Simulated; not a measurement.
# HfPd (Pm-3m): further runs

The runs below take HfPd through relaxation of cell and atoms, with BLYP+D3(BJ), BLYP+D4.

All numbers are computed with an electronic-structure code; they aren't measurements. Logs are shortened: lines on timing, memory, paths and dates and some standing lists are left out, and cuts for length are marked.

## 1. The crystal as given

The structure is cubic, space group Pm-3m (No. 221). Conventional cell: a = 3.306 Å, b = 3.306 Å, c = 3.306 Å, α = 90.00°, β = 90.00°, γ = 90.00°. Hf (site symmetry m-3m) is surrounded by 8 Pd at 2.86 Å. Pd (site symmetry m-3m) has 8 Hf at 2.86 Å as nearest neighbours.

The cell comes from a database or a generator and needn't be the stable form of this composition.

## 2. Relaxation of cell and atoms, BLYP+D3(BJ)

The input, input.yaml:

```yaml
crystal:
  lattice:
    - [3.30558441, 0.0, 0.0]
    - [0.0, 3.30558441, 0.0]
    - [0.0, 0.0, 3.30558441]
  atoms:
    - { symbol: Hf, position: [0.0, 0.0, 0.0] }
    - { symbol: Pd, position: [0.5, 0.5, 0.5] }
hamiltonian:
  xc: blyp
  pseudopotentials: { kind: paw }
  dispersion: d3bj
kpoints:
  mp_grid: { grid: [8, 8, 8] }
scf:
  occupations: { method: fermi_dirac, width: 0.05 }
output:
  forces: true
  stress: true
  write_density: true
  write_potential: true
  elf: true
  volumetric_format: npy
relax:
  f_tol: 0.01
  max_steps: 40
  cell: { stress_tol: 0.05 }
```

Potentials or basis: built-in PAW.

Command:

```sh
> dft run input.yaml --threads 2 --pin off --max-ram 5632MiB --backend cpu --events-out ev --progress --plain --runs-dir out
```

Output:

```text
Warning: RAYON_NUM_THREADS=2 ignored (pool sized by the plan → 2); use --threads N
Engine: dft, x86_64-unknown-linux-gnu
Pseudopotentials: kind: paw
Pseudopotential: Hf, paw, valence charge 26, recommended cutoff 420 eV (normal), Hf.paw
Pseudopotential: Pd, paw, valence charge 18, recommended cutoff 420 eV (normal), Pd.paw
Functional definition: BLYP
  parameter beta = 0.0042
  parameter a = 0.04918
  parameter b = 0.132
  parameter c = 0.2533
  parameter d = 0.349
  exchange = b88_x(beta = beta)
  correlation = lyp_c(a = a, b = b, c = c, d = d)
Crystal: 2 atoms, lattice volume = 36.120 Å³
Basis set: ecut = 420 eV, 739 PW (Γ), exchange–correlation on 48×48×48 points (8 copies of the dense FFT grid, shifted against one another)
Bands: 27, of which v1, the nominal top of the filled ones, is band 22 counted from 1 (21 counted from 0)
Symmetry: 48 space group operations
Space group: Pm-3m (ITA 221), of the structure as read, at distance tolerance 3.3e-5 Å
k-points: 35 of 512
Non-local potential: Hf, projectors of the file, l = 0: 3, l = 1: 2, l = 2: 2, l = 3: 3
Non-local potential: Pd, projectors of the file, l = 0: 2, l = 1: 2, l = 2: 2, l = 3: 1
PAW form: soft (Blöchl's): semilocal exchange-correlation on the pseudo side does not see the compensation charge
PAW frozen core: Hf, regenerated for the run's functional, and the local potential with it (the file was generated under x = pbe(κ = 0.804, μ = 0.2195149727645171), c = pbe(β = 0.06672455060314922))
PAW frozen core: Pd, regenerated for the run's functional, and the local potential with it (the file was generated under x = pbe(κ = 0.804, μ = 0.2195149727645171), c = pbe(β = 0.06672455060314922))
PAW one-centre angular grid: Hf, 590 points (default); XC on 64 Gauss nodes
PAW one-centre angular grid: Pd, 590 points (default); XC on 64 Gauss nodes
Initial density: superposition of atomic densities (neutral atoms: chi_scale 0, normalization atom), corrected by the library's trained network
Initial wavefunctions: pseudopotential atomic-orbital guess
Functional: x = b88, c = lyp
SCF iter   1: F=—  HF=-22736.435558 eV  |F-HF|=—  |Δ(HF+E_count)|=         —  Δρ=1.20e-2  dr2=7.28e-2  ethr=1.77e-3  ⟨swp⟩=5.7  Hψ=3686  notcnv=0
preconditioner: auto → Kerker (q_TF=auto, 2.820 Å⁻¹)  [metal: Δε(μ)=0.095 eV  Ē_g=15.113 eV  σ=0.050 eV  W_gap=0.44  n_scr=18 (ndim 8)  ℏωp=36.0 eV  f_vac=0.000  D(μ)=1.02/eV (n_scr^D=6)]
SCF iter   2: F=—  HF=-22736.425654 eV  |F-HF|=—  |Δ(HF+E_count)|=   9.90e-3  Δρ=4.28e-3  dr2=3.93e-3  ethr=1.66e-4  ⟨swp⟩=2.3  Hψ=1516  notcnv=0
SCF iter   3: F=—  HF=-22736.426002 eV  |F-HF|=—  |Δ(HF+E_count)|=   3.47e-4  Δρ=2.69e-3  dr2=1.73e-3  ethr=8.94e-6  ⟨swp⟩=2.0  Hψ=1213  notcnv=0
SCF iter   4: F=—  HF=-22736.426873 eV  |F-HF|=—  |Δ(HF+E_count)|=   8.71e-4  Δρ=1.43e-3  dr2=7.06e-4  ethr=3.93e-6  ⟨swp⟩=2.1  Hψ=1497  notcnv=0
SCF iter   5: F=—  HF=-22736.426505 eV  |F-HF|=—  |Δ(HF+E_count)|=   3.67e-4  Δρ=4.60e-4  dr2=9.13e-5  ethr=1.60e-6  ⟨swp⟩=2.0  Hψ=1523  notcnv=0
SCF iter   6: F=—  HF=-22736.426494 eV  |F-HF|=—  |Δ(HF+E_count)|=   1.12e-5  Δρ=8.31e-5  dr2=2.01e-6  ethr=2.08e-7  ⟨swp⟩=2.1  Hψ=1681  notcnv=0
SCF iter   7: F=—  HF=-22736.426504 eV  |F-HF|=—  |Δ(HF+E_count)|=   9.71e-6  Δρ=1.61e-5  dr2=7.03e-8  ethr=2.27e-10  ⟨swp⟩=6.7  Hψ=6751  notcnv=0
SCF iter   8: F=-22736.426504 eV  HF=-22736.426504 eV  |F-HF|=6.33e-9  |Δ(HF+E_count)|=   7.78e-8  Δρ=5.77e-6  dr2=6.83e-9  ethr=1.60e-10  ⟨swp⟩=8.4  Hψ=5792  notcnv=0
SCF 1 converged in 8 iterations: F = -22736.426504 eV  dr2 = 6.83e-9
relax step   1: F+E_penalty+E_count = -22736.42650380 eV  Δ(F+E_penalty+E_count) = +0.000e0 eV  max|allowed force component| = 1.772e-28 eV/Å  Δτ_max = 0.0000 Å  P = -2.568 GPa  Ω = 36.120 Å³  (8 SCF iters, dr2 threshold 1.00e-7 eV, accepted)
Crystal: 2 atoms, lattice volume = 34.159 Å³
Basis set: ecut = 420 eV, 691 PW (Γ), exchange–correlation on 48×48×48 points (8 copies of the dense FFT grid, shifted against one another)
[... 32 lines left out ...]
Crystal: 2 atoms, lattice volume = 35.538 Å³
iter 1 solved again at ethr=2.06e-7 eV; its pass at ethr=3.10e-3 eV (dr2=9.05e-5 eV) is discarded
SCF iter   1: F=—  HF=-22736.431388 eV  |F-HF|=—  |Δ(HF+E_count)|=         —  Δρ=3.72e-4  dr2=9.61e-5  ethr=2.06e-7  ⟨swp⟩=1.1  Hψ=3522  notcnv=0
preconditioner: auto → Kerker (q_TF=auto, 2.827 Å⁻¹)  [metal: Δε(μ)=0.091 eV  Ē_g=15.170 eV  σ=0.050 eV  W_gap=0.41  n_scr=18 (ndim 8)  ℏωp=36.3 eV  f_vac=0.000  D(μ)=1.35/eV (n_scr^D=6)]
SCF iter   2: F=—  HF=-22736.431388 eV  |F-HF|=—  |Δ(HF+E_count)|=   1.06e-7  Δρ=1.85e-4  dr2=2.63e-5  ethr=2.06e-7  ⟨swp⟩=1.0  Hψ=945  notcnv=0
SCF iter   3: F=—  HF=-22736.431382 eV  |F-HF|=—  |Δ(HF+E_count)|=   6.52e-6  Δρ=5.79e-5  dr2=2.28e-6  ethr=5.99e-8  ⟨swp⟩=2.0  Hψ=1247  notcnv=0
SCF iter   4: F=—  HF=-22736.431381 eV  |F-HF|=—  |Δ(HF+E_count)|=   1.19e-6  Δρ=2.70e-5  dr2=3.78e-7  ethr=5.18e-9  ⟨swp⟩=2.0  Hψ=1627  notcnv=0
iter 5 did not close the SCF: its close was put off for the readings that it lacked (scf_convergence_deferred on its scf_iter line)
SCF iter   5: F=-22736.431381 eV  HF=-22736.431381 eV  |F-HF|=3.12e-9  |Δ(HF+E_count)|=   8.34e-8  Δρ=7.73e-6  dr2=1.03e-8  ethr=8.58e-10  ⟨swp⟩=2.8  Hψ=1752  notcnv=0
SCF iter   6: F=-22736.431381 eV  HF=-22736.431381 eV  |F-HF|=4.24e-9  |Δ(HF+E_count)|=   6.38e-9  Δρ=1.05e-6  dr2=3.60e-10  ethr=2.35e-11  ⟨swp⟩=5.2  Hψ=5605  notcnv=0
SCF 4 converged in 6 iterations: F = -22736.431381 eV  dr2 = 3.60e-10
relax step   4: F+E_penalty+E_count = -22736.43138063 eV  Δ(F+E_penalty+E_count) = -3.014e-5 eV  max|allowed force component| = 6.245e-30 eV/Å  Δτ_max = 0.0000 Å  P = +0.005 GPa  Ω = 35.538 Å³  energy of the carried Pulay correction = +1.593e-4 eV  (6 SCF iters, dr2 threshold 7.25e-8 eV, accepted)
Initial wavefunctions: pseudopotential atomic-orbital guess (no wavefunctions were taken with the density)
iter 1 solved again at ethr=2.15e-8 eV; its pass at ethr=3.10e-3 eV (dr2=9.46e-6 eV) is discarded
SCF iter   1: F=—  HF=-22736.431218 eV  |F-HF|=—  |Δ(HF+E_count)|=         —  Δρ=2.56e-5  dr2=3.67e-8  ethr=2.15e-8  ⟨swp⟩=3.6  Hψ=6372  notcnv=0
preconditioner: auto → Kerker (q_TF=auto, 2.827 Å⁻¹)  [metal: Δε(μ)=0.093 eV  Ē_g=15.170 eV  σ=0.050 eV  W_gap=0.42  n_scr=18 (ndim 8)  ℏωp=36.3 eV  f_vac=0.000  D(μ)=1.34/eV (n_scr^D=6)]
SCF iter   2: F=—  HF=-22736.431217 eV  |F-HF|=—  |Δ(HF+E_count)|=   8.14e-7  Δρ=1.53e-5  dr2=2.53e-8  ethr=8.34e-11  ⟨swp⟩=3.1  Hψ=1941  notcnv=0
SCF iter   3: F=—  HF=-22736.431217 eV  |F-HF|=—  |Δ(HF+E_count)|=  6.98e-10  Δρ=8.94e-6  dr2=7.01e-9  ethr=5.75e-11  ⟨swp⟩=2.0  Hψ=1515  notcnv=0
SCF iter   4: F=—  HF=-22736.431217 eV  |F-HF|=—  |Δ(HF+E_count)|=   4.85e-9  Δρ=1.64e-6  dr2=2.85e-10  ethr=1.59e-11  ⟨swp⟩=2.0  Hψ=1487  notcnv=0
SCF iter   5: F=—  HF=-22736.431217 eV  |F-HF|=—  |Δ(HF+E_count)|=  1.78e-10  Δρ=2.38e-7  dr2=6.35e-12  ethr=1.00e-12  ⟨swp⟩=2.0  Hψ=1662  notcnv=0
SCF iter   6: F=-22736.431217 eV  HF=-22736.431217 eV  |F-HF|=0.00e0  |Δ(HF+E_count)|=  1.82e-11  Δρ=6.69e-8  dr2=1.24e-12  ethr=1.00e-12  ⟨swp⟩=5.5  Hψ=4298  notcnv=0
SCF 5 converged in 6 iterations: F = -22736.431217 eV  dr2 = 1.24e-12
relax step   5: F+E_penalty+E_count = -22736.43121745 eV  Δ(F+E_penalty+E_count) = +1.632e-4 eV  max|allowed force component| = 6.311e-30 eV/Å  Δτ_max = 0.0000 Å  P = +0.007 GPa  Ω = 35.538 Å³  stress off target by 7.48e-3 GPa  SCF on the basis re-selected at this cell (its energy is not comparable with the rows above)  (6 SCF iters)
basis re-selected at this cell: Δ(F+E_penalty+E_count) = +1.632e-4 eV, ΔP = +0.003 GPa vs the last step (what re-selecting the basis moved, of the pressure what is left beyond the Pulay correction that the steps carried, after the strain that the cell walked since its last selection, with what the two solves' SCF thresholds leave and, on support functions, any second-order correction that the steps lacked; it is no measure of the basis error at this ecutwfc). This SCF's stress stands 7.48e-3 GPa from its target on what of the cell is left free (relax.cell.stress_tol is 5.00e-2 GPa) and its largest allowed force component is 6.31e-30 eV/Å (relax.f_tol is 1.00e-2 eV/Å): within both
SCF converged after 6 iterations
Free energy (F): -22736.431217 eV
Harris-Foulkes:  -22736.431217 eV  (|F-HF|=0.00e0)
Internal energy: -22736.419232 eV  (E = F + TS)
E sigma→0 (E₀):  -22736.425225 eV
Entropy (-TS):   -0.011986 eV (-5.993 meV/atom)
Fermi energy:    21.956852 eV
--- Per-component energies (eV) ---
  E_band       = -44.158650
  E_kinetic    = 941.101948
  E_local      = -6615.640625  (includes V_loc(G=0)·N_el)
  E_nonlocal   = -1032.378314
  E_hartree    = 3018.017915
  E_xc         = -465.398747
  E_vxc        = -471.977375  (∫ρ·V_xc dr)
  E_paw        = -10722.474308  (= ΣΔE_a)
  E_vpaw       = 1098.699711  (= ΣTr[D̂ρ^β])
  E_aug_tail   = 0.000191  (compensation charges beyond the density's cutoff)
  E_ewald      = -7857.124140
  E_disp       = -2.691611  (pairwise vdW)
  E_core_change = 0.168460  (= ΣΔE_core)
  E_smearing   = -0.011986  (= −TS)
  E_closure    = -0.000000  (closes the sum)
  Σ components = -22736.431217   (vs F -22736.431217, Δ=0.00e0)
--- Forces (eV/Å), atoms counted from 1 ---
  atom   1  Hf    -0.00000000     0.00000000     0.00000000
  atom   2  Pd     0.00000000    -0.00000000     0.00000000
  max |Σ_I F_I| component: 1.26e-29 eV/Å
--- Stress (GPa, compression-positive) ---
        0.007484      -0.000000      -0.000000
       -0.000000       0.007484      -0.000000
       -0.000000      -0.000000       0.007484
  P = ⅓ Tr σ = 0.0075 GPa (0.075 kbar)
--- Band table (eV; the first three rows and the last of 35) ---
  k-point 0: bands = ["-63.1578", "-40.6152", "-28.8648", "-28.8648", "-28.8648", "-9.1485", "-9.1485", "-9.1485", "9.5092", "9.5092", "9.5092", "9.5157", "9.5157", "9.5157", "9.5323", "14.0617", "16.6748", "16.6748", "18.6739", "18.6739", "18.6739", "22.7569", "22.7569", "26.4188", "26.4188", "26.4188", "29.5072"]
  k-point 1: bands = ["-63.1576", "-40.6136", "-28.8687", "-28.8643", "-28.8643", "-9.1952", "-9.1460", "-9.1460", "9.5067", "9.5104", "9.5104", "9.5106", "9.5170", "9.5170", "9.5304", "14.3718", "16.7924", "16.8566", "18.6484", "18.6484", "18.7263", "22.5404", "22.8252", "25.5232", "25.5232", "26.2985", "28.5080"]
  k-point 2: bands = ["-63.1571", "-40.6096", "-28.8780", "-28.8633", "-28.8633", "-9.3064", "-9.1398", "-9.1398", "9.4988", "9.5007", "9.5103", "9.5103", "9.5229", "9.5229", "9.5260", "15.2385", "17.1129", "17.2961", "18.5946", "18.5946", "18.8580", "21.9857", "22.7101", "24.2421", "24.2421", "26.0064", "27.1169"]
  k-point 34: bands = ["-63.1536", "-40.5790", "-28.8883", "-28.8883", "-28.8883", "-9.3918", "-9.3918", "-9.3918", "9.5019", "9.5019", "9.5019", "9.5094", "9.5309", "9.5309", "9.5309", "17.8007", "17.8007", "17.8007", "19.7607", "19.7607", "19.8729", "19.8729", "19.8729", "26.8399", "27.3628", "27.3628", "30.1503"]
--- Relaxed structure (4 steps of the walk, 3 accepted, 1 SCFs on fresh bases) ---
  F+E_penalty+E_count = -22736.43121745 eV   max|allowed force component| = 6.311e-30 eV/Å   (the final SCF, on the basis selected at the relaxed cell)
  cell:  # Å, volume = 35.5385 Å³
    - [3.2877567269202768, 1.6149725054497131e-34, -1.9259299443872356e-34]
    - [7.021619588911797e-35, 3.2877567269202768, -3.209883240645393e-35]
    - [-1.9259299443872356e-34, -3.209883240645393e-35, 3.2877567269202768]
  atoms:
    - { symbol: Hf, position: [-7.39649508168735e-47, 3.6430498163534714e-47, 6.623726938824494e-48] }
    - { symbol: Pd, position: [0.5, 0.5, 0.5] }
```

Run time: 6 s. Hardware: 2 threads of Intel Xeon Platinum 8175M at 2.50GHz (Skylake/Cascade Lake), shared host; peak memory 0.39 GiB.

What came out:

```
Free energy                            : -22736.4312 eV
Relaxed volume                         : 17.77 Å³/atom
Relaxed cell                           : a = 3.288 Å, b = 3.288 Å, c = 3.288 Å, α = 90.00°, β = 90.00°, γ = 90.00°
Space group after relaxing (to 0.05 Å) : Pm-3m (No. 221)
Energy gained by relaxing              : 2.4 meV/atom
Ionic steps                            : 4
Pressure after relaxing                : 0.0 GPa
Band gap on the k mesh                 : none (metal or under the smearing width)
```

Step by step:
| step | energy change (eV) | largest force (eV/Å) | volume (Å³) |
| --- | --- | --- | --- |
| 1 | 0.0000 | 0.0000 | 36.12 |
| 2 | -0.0048 | 0.0000 | 35.58 |
| 3 | -0.0049 | 0.0000 | 35.54 |
| 4 | -0.0047 | 0.0000 | 35.54 |

Final structure:
```xyz
2
Lattice="3.2878 0.0000 0.0000 0.0000 3.2878 0.0000 0.0000 0.0000 3.2878" Properties=species:S:1:pos:R:3 pbc="T T T"
Hf    0.0000    0.0000    0.0000
Pd    1.6439    1.6439    1.6439
```

Caveat: the plane-wave basis is chosen anew once the cell has moved, so the energies of steps on either side of that aren't comparable; pairwise dispersion overbinds metals, which lowers pressure and volume; the PAW data sets come from PBE, with cores solved anew for the run's functional, which leaves a small shift of forces and pressure.

## 3. Relaxation of cell and atoms, BLYP+D4

input.yaml: that of step 2 with these lines changed.

```diff
@@ -11,3 +11,3 @@
   pseudopotentials: { kind: paw }
-  dispersion: d3bj
+  dispersion: d4
 kpoints:
```

Potentials or basis: built-in PAW.

Command:

```sh
> dft run input.yaml --threads 2 --pin off --max-ram 5632MiB --backend cpu --events-out ev --progress --plain --runs-dir out
```

Wall time 6.7 s (2 threads of Intel Xeon Platinum 8175M at 2.50GHz (Skylake/Cascade Lake), shared host); peak memory 0.39 GiB.

It converged, with:

* Free energy: -22735.0093 eV
* Relaxed volume: 18.55 Å³/atom
* Relaxed cell: a = 3.335 Å, b = 3.335 Å, c = 3.335 Å, α = 90.00°, β = 90.00°, γ = 90.00°
* Space group after relaxing (to 0.05 Å): Pm-3m (No. 221)
* Energy gained by relaxing: 6.3 meV/atom
* Ionic steps: 4
* Pressure after relaxing: 0.0 GPa
* Band gap on the k mesh: none (metal or under the smearing width)

Step by step:
| step | energy change (eV) | largest force (eV/Å) | volume (Å³) |
| --- | --- | --- | --- |
| 1 | 0.0000 | 0.0000 | 36.12 |
| 2 | -0.0122 | 0.0000 | 37.21 |
| 3 | -0.0124 | 0.0000 | 37.10 |
| 4 | -0.0126 | 0.0000 | 37.10 |

Final structure:
```cif
data_structure
_symmetry_space_group_name_H-M 'P 1'
_symmetry_Int_Tables_number 1
_cell_length_a 3.3352
_cell_length_b 3.3352
_cell_length_c 3.3352
_cell_angle_alpha 90.000
_cell_angle_beta 90.000
_cell_angle_gamma 90.000
_cell_volume 37.10
loop_
_atom_site_label
_atom_site_type_symbol
_atom_site_fract_x
_atom_site_fract_y
_atom_site_fract_z
_atom_site_occupancy
Hf1 Hf 0.00000 0.00000 0.00000 1
Pd1 Pd 0.50000 0.50000 0.50000 1
```

Levels at points of the mesh, in eV from the Fermi level:
```csv
k point,band 20,band 21,band 22,band 23,band 24,band 25
"(0.00, 0.00, 0.00)",-3.14,-3.14,0.76,0.76,4.22,4.22
"(0.00, 0.00, -0.50)",-3.28,-2.78,-0.93,-0.80,1.05,1.05
"(0.00, -0.50, -0.50)",-2.16,-1.10,0.71,0.71,1.32,3.72
"(-0.50, -0.50, -0.50)",-2.12,-1.96,-1.96,-1.96,4.65,5.12
```

Caveat: the plane-wave basis is chosen anew once the cell has moved, so the energies of steps on either side of that aren't comparable; pairwise dispersion overbinds metals, which lowers pressure and volume; the PAW data sets come from PBE, with cores solved anew for the run's functional, which leaves a small shift of forces and pressure. The run has no spin-orbit coupling, so splittings on Hf are missing.
